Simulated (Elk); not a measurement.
# Band table of Cd2Hg, speed of light × 5

```
CELL_PARAMETERS angstrom
-2.00902 2.00902 4.29087
2.00902 -2.00902 4.29087
2.00902 2.00902 -4.29087
ATOMIC_POSITIONS crystal
Cd 0.33421 0.33421 0.00000
Cd 0.66579 0.66579 0.00000
Hg 0.00000 0.00000 0.00000
```

The cell is Materials Project entry mp-11299, used as a structure alone.

Level of theory: DFT with LDA, scalar-relativistic, in Elk 11.2.3 (with local patches); a Γ-centred 11×11×11 k mesh, Fermi–Dirac smearing of 0.054 eV, R·Kmax = 7.5, lmax = 8, sphere radii Cd 2.47, Hg 2.66 bohr, no spin polarisation. all-electron APW+lo with Dirac cores.

This run: speed of light scaled by 5.

The speed of light is scaled for the sake of the experiment; factors under 1 make relativity stronger than in nature.

Spin–orbit coupling is left out of the bands (the Dirac cores keep it), which matters for the heavy atoms. Elk's basis wasn't converged run by run.

Path points, in fractions of the reciprocal vectors: Γ (0.000, 0.000, 0.000), X (0.000, 0.000, 0.500), P (0.250, 0.250, 0.250), N (0.000, 0.500, 0.000), M (0.500, 0.500, -0.500), S (0.305, 0.695, -0.305), S0 (-0.305, 0.305, 0.305). The distance column jumps between branches of the path. Levels in eV from the Fermi level; bands 10 to 33, counted from the lowest band of the run. The gap is zero.

```
# k(1/Å) point b10 b11 b12 b13 b14 b15 b16 b17 b18 b19 b20 b21 b22 b23 b24 b25 b26 b27 b28 b29 b30 b31 b32 b33
0.000 Γ -10.04 -10.02 -9.74 -9.63 -9.59 -9.59 -9.47 -9.46 -9.46 -9.17 -9.10 -9.01 -9.01 -8.81 -8.63 -8.24 1.39 1.63 4.04 4.04 4.19 4.19 4.45 4.82
0.158 - -10.04 -10.01 -9.74 -9.67 -9.66 -9.59 -9.52 -9.45 -9.41 -9.15 -9.13 -9.01 -8.89 -8.82 -8.62 -8.13 1.43 1.62 3.05 3.13 3.63 3.72 5.83 6.03
0.316 - -10.08 -9.95 -9.80 -9.74 -9.73 -9.71 -9.44 -9.43 -9.38 -9.14 -9.06 -9.01 -8.85 -8.77 -8.61 -7.79 1.26 1.32 2.39 2.60 2.81 2.87 7.27 7.44
0.474 - -10.13 -9.93 -9.87 -9.86 -9.73 -9.71 -9.39 -9.36 -9.36 -9.07 -9.02 -9.02 -8.86 -8.68 -8.63 -7.21 0.58 0.64 1.96 2.05 2.67 2.86 5.10 9.00
0.632 - -10.19 -9.98 -9.93 -9.79 -9.72 -9.66 -9.37 -9.35 -9.31 -9.04 -9.03 -9.01 -8.85 -8.69 -8.65 -6.39 -0.06 0.05 1.21 1.37 2.99 3.35 3.47 9.87
0.790 - -10.25 -9.97 -9.91 -9.73 -9.71 -9.61 -9.38 -9.34 -9.31 -9.09 -9.08 -9.07 -8.82 -8.76 -8.61 -5.34 -0.51 -0.35 0.64 0.86 0.99 4.23 4.30 9.26
0.948 - -10.29 -9.89 -9.80 -9.70 -9.69 -9.57 -9.47 -9.32 -9.30 -9.22 -9.14 -9.11 -8.78 -8.77 -8.56 -4.06 -0.86 -0.77 -0.56 0.28 0.55 5.25 5.31 7.97
1.106 X -10.31 -9.83 -9.71 -9.68 -9.67 -9.60 -9.55 -9.34 -9.30 -9.29 -9.17 -9.14 -8.77 -8.77 -8.55 -2.80 -2.30 -0.86 -0.64 0.16 0.45 6.02 6.21 6.93
1.228 - -10.27 -9.86 -9.76 -9.71 -9.63 -9.62 -9.48 -9.34 -9.33 -9.29 -9.27 -9.13 -8.77 -8.68 -8.59 -2.70 -2.27 -1.29 -0.55 -0.05 1.24 4.66 5.74 7.69
1.350 - -10.14 -9.88 -9.84 -9.76 -9.63 -9.54 -9.51 -9.42 -9.33 -9.28 -9.28 -9.05 -8.77 -8.71 -8.56 -2.39 -2.17 -1.68 -1.29 0.74 2.25 3.38 4.50 9.33
1.472 P -9.98 -9.90 -9.87 -9.87 -9.60 -9.59 -9.46 -9.46 -9.33 -9.28 -9.27 -8.88 -8.88 -8.77 -8.50 -2.02 -1.92 -1.91 -1.91 1.32 2.65 3.34 3.34 11.02
1.628 - -9.97 -9.93 -9.91 -9.89 -9.64 -9.61 -9.43 -9.41 -9.33 -9.30 -9.21 -8.90 -8.87 -8.77 -8.50 -2.96 -2.92 -0.77 -0.73 0.84 2.26 3.93 3.94 10.35
1.785 - -10.03 -9.97 -9.97 -9.87 -9.69 -9.64 -9.43 -9.34 -9.30 -9.30 -9.06 -8.94 -8.82 -8.79 -8.47 -3.75 -3.74 0.04 0.61 0.65 1.82 4.95 5.11 9.70
1.941 - -10.11 -10.06 -9.97 -9.86 -9.73 -9.65 -9.48 -9.39 -9.27 -9.20 -8.98 -8.88 -8.82 -8.74 -8.43 -4.37 -4.32 -0.63 1.51 2.16 2.17 6.14 6.39 9.23
2.097 - -10.15 -10.12 -9.98 -9.85 -9.75 -9.63 -9.53 -9.42 -9.26 -9.11 -9.01 -8.85 -8.74 -8.65 -8.41 -4.77 -4.68 -1.07 1.35 3.82 3.84 7.28 7.57 7.81
2.254 N -10.17 -10.14 -9.98 -9.85 -9.74 -9.61 -9.56 -9.44 -9.26 -9.07 -9.02 -8.86 -8.69 -8.61 -8.40 -4.91 -4.80 -1.23 1.29 5.10 5.19 6.31 6.70 7.87
2.426 - -10.13 -10.10 -9.98 -9.85 -9.78 -9.61 -9.60 -9.40 -9.26 -9.10 -9.02 -8.86 -8.69 -8.60 -8.46 -6.07 -3.39 -1.07 1.40 4.32 5.98 6.20 7.04 7.23
2.599 - -10.01 -10.01 -9.99 -9.85 -9.84 -9.66 -9.56 -9.38 -9.30 -9.16 -9.02 -8.87 -8.73 -8.62 -8.58 -7.02 -1.71 -0.65 1.74 3.78 5.36 5.70 6.56 7.35
2.772 - -10.01 -9.95 -9.86 -9.83 -9.80 -9.66 -9.52 -9.44 -9.34 -9.19 -9.01 -8.86 -8.83 -8.80 -8.58 -7.71 -0.05 0.16 2.37 3.57 3.90 5.47 5.63 6.72
2.944 - -10.02 -10.01 -9.77 -9.70 -9.66 -9.58 -9.54 -9.48 -9.39 -9.16 -9.08 -8.99 -8.91 -8.82 -8.62 -8.11 0.66 2.03 2.79 3.30 3.69 4.79 5.18 5.93
3.117 Γ -10.04 -10.02 -9.74 -9.63 -9.59 -9.59 -9.47 -9.46 -9.46 -9.17 -9.10 -9.01 -9.01 -8.81 -8.63 -8.24 1.39 1.63 4.04 4.04 4.19 4.19 4.45 4.82
3.263 - -10.02 -9.97 -9.82 -9.68 -9.67 -9.67 -9.55 -9.38 -9.38 -9.14 -9.01 -8.99 -8.99 -8.82 -8.62 -8.16 -0.25 3.08 3.08 3.35 4.11 5.29 5.29 5.40
3.410 - -10.03 -9.97 -9.92 -9.74 -9.74 -9.74 -9.44 -9.34 -9.34 -9.23 -8.90 -8.90 -8.83 -8.82 -8.58 -7.91 -1.88 2.21 2.21 3.74 5.31 6.30 6.42 6.58
3.556 - -10.29 -10.01 -9.89 -9.78 -9.78 -9.51 -9.41 -9.41 -9.35 -9.34 -8.84 -8.76 -8.76 -8.76 -8.54 -7.46 -3.38 1.54 1.54 3.54 6.07 7.18 7.81 7.97
3.703 - -10.47 -10.06 -9.78 -9.76 -9.76 -9.51 -9.51 -9.48 -9.29 -9.27 -8.85 -8.78 -8.63 -8.63 -8.52 -6.78 -4.71 1.11 1.11 3.43 5.94 8.88 9.44 9.44
3.849 M -10.53 -10.07 -9.74 -9.74 -9.71 -9.57 -9.56 -9.56 -9.26 -9.18 -8.86 -8.83 -8.57 -8.57 -8.51 -5.87 -5.84 0.97 0.97 3.39 5.90 10.09 10.73 10.88
4.002 - -10.53 -10.05 -9.83 -9.80 -9.77 -9.62 -9.46 -9.45 -9.25 -9.13 -8.85 -8.79 -8.60 -8.59 -8.57 -5.78 -5.73 0.10 1.13 4.00 6.35 9.52 9.57 10.25
4.154 - -10.49 -9.96 -9.94 -9.92 -9.85 -9.73 -9.32 -9.30 -9.24 -9.07 -8.85 -8.72 -8.68 -8.63 -8.61 -5.50 -5.42 -1.37 1.59 4.62 7.78 8.05 8.12 9.77
4.307 - -10.43 -10.02 -10.00 -9.93 -9.83 -9.82 -9.24 -9.24 -9.17 -9.04 -8.86 -8.79 -8.67 -8.67 -8.63 -5.00 -4.89 -2.83 2.31 5.04 6.69 6.74 8.68 9.14
4.460 S -10.36 -10.05 -10.03 -9.98 -9.90 -9.66 -9.31 -9.26 -9.09 -9.05 -8.88 -8.78 -8.72 -8.66 -8.63 -4.29 -4.16 -4.16 3.26 5.41 5.50 5.55 7.60 8.09
5.268 S0 -10.36 -10.05 -10.03 -9.98 -9.90 -9.66 -9.31 -9.26 -9.09 -9.05 -8.88 -8.78 -8.72 -8.66 -8.63 -4.29 -4.16 -4.16 3.26 5.41 5.50 5.55 7.60 8.09
5.459 - -10.26 -10.03 -10.00 -9.99 -9.94 -9.52 -9.47 -9.32 -9.10 -9.07 -8.93 -8.78 -8.71 -8.68 -8.62 -5.60 -3.09 -2.97 4.16 4.19 4.68 6.21 6.40 6.73
5.649 - -10.16 -9.95 -9.93 -9.90 -9.89 -9.73 -9.42 -9.38 -9.18 -9.11 -8.95 -8.85 -8.82 -8.64 -8.60 -6.75 -1.59 -1.50 3.09 3.20 5.44 5.59 6.30 6.54
5.840 - -10.09 -9.92 -9.85 -9.82 -9.77 -9.73 -9.53 -9.44 -9.27 -9.16 -8.97 -8.92 -8.88 -8.73 -8.59 -7.58 0.13 0.17 2.34 2.51 4.75 4.75 6.00 6.35
6.031 - -10.04 -10.01 -9.76 -9.72 -9.64 -9.55 -9.55 -9.53 -9.37 -9.17 -9.11 -8.99 -8.88 -8.83 -8.62 -8.07 1.39 1.53 2.55 2.63 4.22 4.33 5.52 5.84
6.221 Γ -10.04 -10.02 -9.74 -9.63 -9.59 -9.59 -9.47 -9.46 -9.46 -9.17 -9.10 -9.01 -9.01 -8.81 -8.63 -8.24 1.39 1.63 4.04 4.04 4.19 4.19 4.45 4.82
```

Run time: the Elk run behind this (3 atoms in its input) needed 2.8 min on one thread of Arm Neoverse N1. Command: `OMP_NUM_THREADS=1 elk`. The host was shared, so the time is rough.
